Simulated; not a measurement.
Computed with DFT PBE, scalar-relativistic, plane waves, PAW. Settings: cutoff 420 eV, Γ-centred meshes spaced at most about 0.3 Å⁻¹, and about 0.25 Å⁻¹ or finer for metals (2π included), Gaussian smearing. No spin polarisation.

These are static total energies at zero pressure.

Compare these two cells of B₃Ru₂, each relaxed at this level.

1. Space group P-3m1 (No. 164), trigonal, a = 2.949 Å, c = 6.363 Å. Around B on a site of symmetry -3m lie 6 Ru at 2.20 Å; B on a site of symmetry 3m has 3 B at 1.84 Å and 4 Ru at 2.15–2.23 Å; Ru has 7 B at 2.15–2.23 Å.

2. Space group P6_3/mmc (No. 194), hexagonal, a = 2.919 Å, c = 12.816 Å. B on a site of symmetry 3m is surrounded by 3 B at 1.86 Å and 4 Ru at 2.18–2.19 Å; B on a site of symmetry -6m2 has 6 Ru at 2.20 Å; Ru has 7 B at 2.18–2.20 Å.

Problem. Which form is favoured at zero pressure, and by what margin per atom?

Solution. Cell 2 is lower, by 219 meV/atom. Cell 1 has space group P-3m1 (No. 164), 9.6 Å³/atom and no gap on its mesh; cell 2 has space group P6_3/mmc (No. 194), 9.5 Å³/atom and no gap. Cell 1 and cell 2 both hold B–B nets. Origin: cell 1, invented; cell 2, reached from a cell as deposited in COD, among other starts. Checks on cell 2: no imaginary mode at Γ (other wave vectors untested).

Cells relaxed within their symmetry can be saddle points.
